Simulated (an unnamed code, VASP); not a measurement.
# SiC (Moissanite 3C) in two plane-wave programs

One calculation is typed for both programs; each brings its own data sets and cutoff. How far apart do they land? The cell is taken from a series of VASP runs on this material, whose earlier steps may have relaxed, scaled or displaced it; both programs get it as it stands. Other levels of theory on this material are compared in a session of their own.

Calculated with the unnamed code; plane waves, with VASP 6.6.1 beside it; band structure at r2SCAN and single point at LDA.

## 1. Starting point

The structure is cubic, space group F-43m (No. 216). The conventional cell has a = 4.358 Å, b = 4.358 Å, c = 4.358 Å, α = 90.00°, β = 90.00°, γ = 90.00°. Nearest to Si lie 4 C at 1.89 Å. C has 4 Si at 1.89 Å nearest. Farther neighbours are not listed.

## 2. VASP: band structure, r2SCAN

Levels along a path test the potential and the projectors away from the mesh points.

Lines of VASP's logs that name or quote its potential files are left out.

Contents of INCAR:

```
SYSTEM = SiC
PREC = Accurate
ENCUT = 460
EDIFF = 1E-06
NELM = 100
ISMEAR = 0
SIGMA = 0.03
LREAL = .FALSE.
ALGO = Normal
METAGGA = R2SCAN
LASPH = .TRUE.
NBANDS = 16
LORBIT = 11
LWAVE = .FALSE.
LCHARG = .FALSE.
KPAR = 4
```

Contents of POSCAR:

```
SiC
1.0
    0.0000000000      2.1790000000      2.1790000000
    2.1790000000      0.0000000000      2.1790000000
    2.1790000000      2.1790000000      0.0000000000
Si C
1 1
Direct
    0.0000000000      0.0000000000      0.0000000000
    0.7500000000      0.7500000000      0.7500000000
```

Contents of KPOINTS:

```
Automatic mesh
0
Gamma
8 8 8
0 0 0
```

Contents of KPOINTS_OPT:

```
Line mode
10
Line-mode
Reciprocal
  0.00000000   0.00000000   0.00000000 GAMMA
  0.50000000   0.00000000   0.50000000 X

  0.50000000   0.00000000   0.50000000 X
  0.50000000   0.25000000   0.75000000 W

  0.50000000   0.25000000   0.75000000 W
  0.37500000   0.37500000   0.75000000 K

  0.37500000   0.37500000   0.75000000 K
  0.00000000   0.00000000   0.00000000 GAMMA

  0.00000000   0.00000000   0.00000000 GAMMA
  0.50000000   0.50000000   0.50000000 L

  0.50000000   0.50000000   0.50000000 L
  0.62500000   0.25000000   0.62500000 U

  0.62500000   0.25000000   0.62500000 U
  0.50000000   0.25000000   0.75000000 W

  0.50000000   0.25000000   0.75000000 W
  0.50000000   0.50000000   0.50000000 L

  0.50000000   0.50000000   0.50000000 L
  0.37500000   0.37500000   0.75000000 K

  0.62500000   0.25000000   0.62500000 U
  0.50000000   0.00000000   0.50000000 X
```

The projector-augmented-wave data sets are Si and C (PBE family, release 64).

Command:

```bash
$ mpirun -np 4 vasp_std
```

Numbers of over 12 decimals in the logs are rounded to 6 here.

The log of the run:

```text
[banner, memory and clock lines left out]
running    4 mpi-ranks, on    1 nodes
 distrk:  each k-point on    1 cores,    4 groups
 distr:  one band on    1 cores,    1 groups

 POSCAR found type information on POSCAR SiC
 POSCAR found :  2 types and       2 ions
|                                                                             |
|               ----> ADVICE to this user running VASP <----                  |
|                                                                             |
|     You enforced a specific xc type in the INCAR file but a different       |
|     [... a line on the potential file left out ...]
|     I HOPE YOU KNOW WHAT YOU ARE DOING!                                     |
|                                                                             |

 LDA part: xc-table for (None), standard interpolation
 POSCAR, INCAR and KPOINTS ok, starting setup
 FFT: planning ... GRIDC
 FFT: planning ... GRID_SOFT
 FFT: planning ... GRID
 WAVECAR not read
 entering main loop
       N       E                     dE             d eps       ncg     rms          rms(c)
DAV:   1    -0.293953071665E+01   -0.29395E+01   -0.35134E+03   968   0.394E+02
DAV:   2    -0.219463698487E+02   -0.19007E+02   -0.18412E+02  1256   0.915E+01
DAV:   3    -0.223249973231E+02   -0.37863E+00   -0.37840E+00  1072   0.972E+00
DAV:   4    -0.223257573971E+02   -0.76007E-03   -0.76006E-03  1296   0.572E-01
DAV:   5    -0.223257594953E+02   -0.20982E-05   -0.20982E-05  1040   0.271E-02    0.919E+00
DAV:   6    -0.192873108488E+02    0.30384E+01   -0.39078E+00  1160   0.724E+00    0.493E+00
DAV:   7    -0.193178914016E+02   -0.30581E-01   -0.45416E-01  1200   0.302E+00    0.257E+00
DAV:   8    -0.193282616820E+02   -0.10370E-01   -0.21165E-02  1040   0.806E-01    0.279E-01
DAV:   9    -0.193283065806E+02   -0.44899E-04   -0.38310E-04  1216   0.107E-01    0.118E-01
DAV:  10    -0.193284129350E+02   -0.10635E-03   -0.11125E-04  1136   0.644E-02    0.980E-03
DAV:  11    -0.193284120527E+02    0.88228E-06   -0.24801E-06  1168   0.710E-03
   1 F= -.19328412E+02 E0= -.19328412E+02  d E =-.344288E-41
 Start KPOINTS_OPT (optional k-point list driver)
k-point batch [1-29\100]
       N       E                     dE             ncg
DAV:   1     0.928618309257E+03   -0.75258E+04      952
DAV:   2     0.394537177488E+03   -0.53408E+03     1264
DAV:   3     0.383509312425E+03   -0.11028E+02     1104
DAV:   4     0.383487281697E+03   -0.22031E-01     1216
DAV:   5     0.383487219812E+03   -0.61885E-04     1104
DAV:   6     0.383487219582E+03   -0.23003E-06     1120
[...]
k-point batch [88-100\100]
       N       E                     dE             ncg
DAV:   1     0.571960094438E+04   -0.44022E+04      456
DAV:   2     0.548810433206E+04   -0.23150E+03      544
DAV:   3     0.548465110079E+04   -0.34532E+01      536
DAV:   4     0.548464429707E+04   -0.68037E-02      528
DAV:   5     0.548464427683E+04   -0.20238E-04      520
DAV:   6     0.548464427675E+04   -0.82928E-07      480
```

From OUTCAR (step 2):

```text
ion  position               nearest neighbor table
   1  0.000  0.000  0.000-   2 1.89   2 1.89   2 1.89   2 1.89
   2  0.750  0.750  0.750-   1 1.89   1 1.89   1 1.89   1 1.89

  LATTYP: Found a face centered cubic cell.
 ALAT       =     4.3580000000

 Subroutine GETGRP returns: Found 24 space group operations
 (whereof 24 operations were pure point group operations)

The static configuration has the point symmetry T_d .

 Found     29 irreducible k-points:

   k-points           NKPTS =     29   k-points in BZ     NKDIM =     29   number of bands    NBANDS=     16

   dimension x,y,z NGX =    24 NGY =   24 NGZ =   24
   dimension x,y,z NGXF=    48 NGYF=   48 NGZF=   48

   ENCUT  =  460.0 eV  33.81 Ry    5.81 a.u.   5.39  5.39  5.39*2*pi/ulx,y,z

   NELECT =       8.0000    total number of electrons

 k-points in reciprocal lattice and weights: Automatic mesh
   0.00000000  0.00000000  0.00000000       0.002
   0.12500000  0.00000000  0.00000000       0.016
   0.25000000  0.00000000  0.00000000       0.016
   0.37500000  0.00000000  0.00000000       0.016
   0.50000000  0.00000000  0.00000000       0.008
   0.12500000  0.12500000  0.00000000       0.012
   0.25000000  0.12500000  0.00000000       0.047
   0.37500000  0.12500000  0.00000000       0.047
   0.50000000  0.12500000  0.00000000       0.047
[...]
-0.37500000  0.50000000  0.12500000       0.023
  -0.25000000  0.50000000  0.25000000       0.012

 average (electrostatic) potential at core
       1 -83.3284       2 -46.6887

 E-fermi :   8.2621

 k-point     1 :       0.0000    0.0000    0.0000
  band No.  band energies     occupation
      1      -8.1970      2.00000
      2       7.9834      2.00000
      3       7.9834      2.00000
      4       7.9834      2.00000
      5      14.8163      0.00000
      6      15.8312      0.00000
      7      15.8312      0.00000
      8      15.8312      0.00000
      9      23.1914      0.00000
    ...

 k-point     2 :       0.1250    0.0000    0.0000
  band No.  band energies     occupation
      1      -7.8814      2.00000
      2       6.4388      2.00000
      3       7.7728      2.00000
      4       7.7728      2.00000
      5      15.0383      0.00000
      6      16.2053      0.00000
      7      16.2053      0.00000
      8      16.4661      0.00000
      9      21.9790      0.00000
    ...

 k-point     3 :       0.2500    0.0000    0.0000
  band No.  band energies     occupation
      1      -6.9613      2.00000
      2       3.5130      2.00000
      3       7.3473      2.00000
      4       7.3473      2.00000
      5      14.5411      0.00000
      6      16.4652      0.00000
      7      16.4652      0.00000
      8      18.1537      0.00000
      9      21.8431      0.00000
    ...

  Total       -0.0622081     -0.0622081     -0.0622081     -0.0000000      0.0000000     -0.0000000
  in kB       -4.8167672     -4.8167672     -4.8167672     -0.0000000      0.0000000     -0.0000000
  external PRESSURE =      -4.8167672 kB  Pullay stress =       0.0000000 kB

  energy-cutoff  :      460.00
  volume of cell :       20.69
      direct lattice vectors                 reciprocal lattice vectors
     0.000000000  2.179000000  2.179000000    -0.229463056  0.229463056  0.229463056
     2.179000000  0.000000000  2.179000000     0.229463056 -0.229463056  0.229463056
     2.179000000  2.179000000  0.000000000     0.229463056  0.229463056 -0.229463056

 POSITION                                       TOTAL-FORCE (eV/Angst)
 -----------------------------------------------------------------------------------
      0.00000      0.00000      0.00000        -0.000000     -0.000000     -0.000000
      3.26850      3.26850      3.26850         0.000000      0.000000      0.000000
 -----------------------------------------------------------------------------------
    total drift:                                0.000001      0.000001      0.000001

  FREE ENERGIE OF THE ION-ELECTRON SYSTEM (eV)
  ---------------------------------------------------
  free  energy   TOTEN  =       -19.3284120527 eV

  energy  without entropy=      -19.3284120527  energy(sigma->0) =      -19.32841205

 total charge
# of ion       s       p       d       tot
------------------------------------------
    1        0.702   0.980   0.000   1.682
    2        0.852   1.714   0.000   2.566
--------------------------------------------------
tot          1.554   2.694   0.000   4.248

[... 3 further parts left out ...]
```

The run ends at a pressure of -0.48 GPa.

## 3. The unnamed code: band structure, r2SCAN

The unnamed code runs on its default PAW (the set named soft_2) files.

The same cell, functional, mesh and smearing now go to the unnamed code, which takes its cutoff from its data sets.

Contents of input.yaml:

```yaml
crystal:
  lattice:
    - [0.0, 2.179, 2.179]
    - [2.179, 0.0, 2.179]
    - [2.179, 2.179, 0.0]
  atoms:
    - { symbol: Si, position: [0.0, 0.0, 0.0] }
    - { symbol: C, position: [0.75, 0.75, 0.75] }
hamiltonian:
  xc: r2scan
  pseudopotentials: { kind: paw }
kpoints:
  mp_grid: { grid: [8, 8, 8] }
  band_path:
    path:
      - [0.0, 0.0, 0.0]
      - [0.16667, 0.0, 0.16667]
      - [0.33333, 0.0, 0.33333]
      - [0.5, 0.0, 0.5]
      - [0.5, 0.08333, 0.58333]
      - [0.5, 0.19444, 0.69444]
      - [0.5, 0.25, 0.75]
      - [0.45833, 0.29167, 0.75]
      - [0.40278, 0.34722, 0.75]
      - [0.375, 0.375, 0.75]
      - [0.20833, 0.20833, 0.41667]
      - [0.08333, 0.08333, 0.16667]
      - [0.0, 0.0, 0.0]
      - [0.22222, 0.22222, 0.22222]
      - [0.38889, 0.38889, 0.38889]
      - [0.51389, 0.47222, 0.51389]
      - [0.55556, 0.38889, 0.55556]
      - [0.61111, 0.27778, 0.61111]
      - [0.61111, 0.25, 0.63889]
      - [0.56944, 0.25, 0.68056]
      - [0.51389, 0.25, 0.73611]
      - [0.5, 0.27778, 0.72222]
      - [0.5, 0.38889, 0.61111]
      - [0.5, 0.47222, 0.52778]
      - [0.48611, 0.48611, 0.52778]
      - [0.43056, 0.43056, 0.63889]
      - [0.38889, 0.38889, 0.72222]
      - [0.59722, 0.19444, 0.59722]
      - [0.55556, 0.11111, 0.55556]
      - [0.5, 0.0, 0.5]
    npoints: 1
scf:
  occupations: { method: gaussian, width: 0.03 }
  n_extra_bands: 7
output:
  forces: true
  stress: true
  eigenvalues: true
```

Command:

```bash
$ dft run input.yaml --threads 2 --pin off --max-ram 4608MiB --backend cpu --events-out ev --progress --plain --runs-dir out
```

The log of the run:

```text
scf.n_extra_bands = 7 over 4 filled bands (N_el = 8.0): the run solves 11 bands
Engine: dft, aarch64-unknown-linux-gnu
Pseudopotentials: kind: paw
Pseudopotential: Si, paw, valence charge 4, recommended cutoff 500 eV (meta_gga), Si.paw
Pseudopotential: C, paw, valence charge 4, recommended cutoff 500 eV (meta_gga), C.paw
Functional definition: r2SCAN
  parameter k0 = 0.174
  parameter k1 = 0.065
  parameter a1 = 4.9479
  exchange = r2scan_x(k0 = k0, k1 = k1, a1 = a1)
  correlation = r2scan_c
Crystal: 2 atoms, lattice volume = 20.692 Å³
Basis set: ecut = 500 eV, 531 PW (Γ), exchange–correlation on 96×96×96 points (64 copies of the dense FFT grid, shifted against one another)
Bands: 11, of which v1, the nominal top of the filled ones, is band 4 counted from 1 (3 counted from 0)
Symmetry: 24 space group operations
Space group: F-43m (ITA 216), of the structure as read, at distance tolerance 2.7e-5 Å
k-points: 29 of 512 (time reversal used)
Non-local potential: Si, projectors of the file, l = 0: 2, l = 1: 2, l = 2: 2
Non-local potential: C, projectors of the file, l = 0: 2, l = 1: 2, l = 2: 1
PAW form: soft (Blöchl's): semilocal exchange-correlation on the pseudo side does not see the compensation charge
PAW frozen core: Si, regenerated for the run's functional (the file was generated under x = pbe(κ = 0.804, μ = 0.219515), c = pbe(β = 0.066725))
PAW frozen core: C, regenerated for the run's functional (the file was generated under x = pbe(κ = 0.804, μ = 0.219515), c = pbe(β = 0.066725))
PAW one-centre angular grid: Si, 302 points (default); XC on 160 Gauss nodes
PAW one-centre angular grid: C, 302 points (default); XC on 239 of its mesh's 2573 points in the sphere
Initial density: superposition of atomic densities (neutral atoms: chi_scale 0, normalization atom), corrected by the library's trained network
Initial wavefunctions: pseudopotential atomic-orbital guess
Functional: x = r2scan, c = r2scan; τ floored in thin density (d = 2e-4 eV/Å³)
SCF iter   1: F=—  HF=-891.288748 eV  |F-HF|=—  |Δ(HF+E_count)|=         —  Δρ=5.87e-3  dr2=4.80e-3  dr2_τ=1.94e-1  ethr=1.77e-3  ⟨swp⟩=6.0  Hψ=2411  notcnv=0  defer=2
preconditioner: auto → none  [insulator: Δε(μ)=1.661 eV  Ē_g=18.689 eV  σ=0.030 eV  W_gap=1.00  n_scr=0 (ndim 8)  ℏωp=23.1 eV  f_vac=0.000  D(μ)=0.00/eV (n_scr^D=0)  ε∞_Penn≈2.5]
SCF iter   2: F=—  HF=-891.333002 eV  |F-HF|=—  |Δ(HF+E_count)|=   4.43e-2  Δρ=3.99e-3  dr2=1.79e-3  dr2_τ=3.45e-5  ethr=5.99e-5  ⟨swp⟩=2.1  Hψ=813  notcnv=0  defer=59
SCF iter   3: F=—  HF=-891.332966 eV  |F-HF|=—  |Δ(HF+E_count)|=   3.63e-5  Δρ=1.12e-3  dr2=2.24e-4  dr2_τ=4.90e-6  ethr=2.24e-5  ⟨swp⟩=2.6  Hψ=509  notcnv=0  defer=59
SCF iter   4: F=—  HF=-891.332988 eV  |F-HF|=—  |Δ(HF+E_count)|=   2.22e-5  Δρ=1.26e-4  dr2=2.97e-6  dr2_τ=7.14e-7  ethr=2.80e-6  ⟨swp⟩=2.4  Hψ=364  notcnv=0  defer=59
SCF iter   5: F=—  HF=-891.332988 eV  |F-HF|=—  |Δ(HF+E_count)|=   4.61e-8  Δρ=5.07e-5  dr2=4.11e-7  dr2_τ=2.41e-8  ethr=3.72e-8  ⟨swp⟩=2.3  Hψ=365  notcnv=0  defer=59
SCF iter   6: F=-891.332988 eV  HF=-891.332988 eV  |F-HF|=9.31e-9  |Δ(HF+E_count)|=   6.95e-8  Δρ=2.26e-5  dr2=8.33e-8  dr2_τ=6.67e-10  ethr=1.25e-9  ⟨swp⟩=8.5  Hψ=1645  notcnv=0
SCF 1 converged in 6 iterations: F = -891.332988 eV  dr2 = 8.33e-8
  greatest PAW one-centre occupation: 0.658 electrons in one spin orbital (limit 2), on the C atom at site 1 (counted from 0), in its partial waves of l = 0
NSCF: frozen V_eff on 30 k-points
SCF converged after 6 iterations
Free energy (F): -891.332988 eV
Harris-Foulkes:  -891.332988 eV  (|F-HF|=9.31e-9)
Internal energy: -891.332988 eV  (E = F + TS)
E sigma→0 (E₀):  -891.332988 eV
Fermi energy:    10.218914 eV
--- Per-component energies (eV) ---
  E_band       = 25.474820
  E_kinetic    = 135.979316
  E_local      = -103.630216  (includes V_loc(G=0)·N_el)
  E_nonlocal   = 50.354221
  E_hartree    = 32.474207
  E_xc         = -101.336714
  E_vxc        = -118.607726  (∫ρ·V_xc dr)
  E_paw        = -620.288823  (= ΣΔE_a)
  E_vpaw       = -9.138574  (= ΣTr[D̂ρ^β])
  E_aug_tail   = 0.000008  (compensation charges beyond the density's cutoff)
  E_vtau       = 5.567519  (kinetic-family band-sum trace: ∫τ·v_τ [+ j·A + Jᵃ·Aᵃ] dr)
  E_ewald      = -284.783780
  E_core_change = -0.101207  (= ΣΔE_core)
  E_smearing   = -0.000000  (= −TS)
  E_closure    = -0.000000  (closes the sum)
  Σ components = -891.332988   (vs F -891.332988, Δ=0.00e0)
--- Forces (eV/Å), atoms counted from 1 ---
  atom   1  Si    -0.00000000     0.00000000     0.00000000
  atom   2  C      0.00000000    -0.00000000    -0.00000000
  max |Σ_I F_I| component: 2.22e-16 eV/Å
--- Stress (GPa, compression-positive) ---
       -0.255522      -0.000000      -0.000000
        0.000000      -0.255522       0.000000
       -0.000000       0.000000      -0.255522
  P = ⅓ Tr σ = -0.2555 GPa (-2.555 kbar)
--- Band table (eV; the first three rows and the last of 29) ---
  k-point 0: bands = [-6.8184, 9.3622, 9.3622, 9.3622, 16.1637, 17.2119, 17.2119, 17.2119, ... 3 higher]
  k-point 1: bands = [-6.5028, 7.8170, 9.1523, 9.1523, 16.3994, 17.5842, 17.5842, 17.8329, ... 3 higher]
  k-point 2: bands = [-5.5825, 4.8911, 8.7276, 8.7276, 15.9068, 17.8390, 17.8390, 19.5150, ... 3 higher]
  k-point 28: bands = [-1.5121, 2.1221, 4.1872, 4.5523, 15.0787, 19.4728, 19.5801, 19.8163, ... 3 higher]
```

The job ended after 2.8 s (2 threads of Arm Neoverse N1, shared host; peak memory 0.31 GiB; 4.9 s of CPU time).

In the SCF lines HF is the Harris–Foulkes energy and dr2 the Hartree energy of the density residual, in eV; the loop may stop once dr2 is under the threshold and the program's other checks hold. Hψ counts applications of the Hamiltonian.

(Part 1 of 2 ends here.)

[Lines on the potential files, build, host, timing and source positions are cut from VASP's logs without a mark.]

[Logs are printed without paths, hosts, clocks, repeated set-up lines and the standing remarks that a program may print on its own settings, such as how far it seeks lower states.]

[Hosts, paths, dates, database ids (printed as entryN), source tags and the programs' standing remarks are cut or masked in the printed files.]
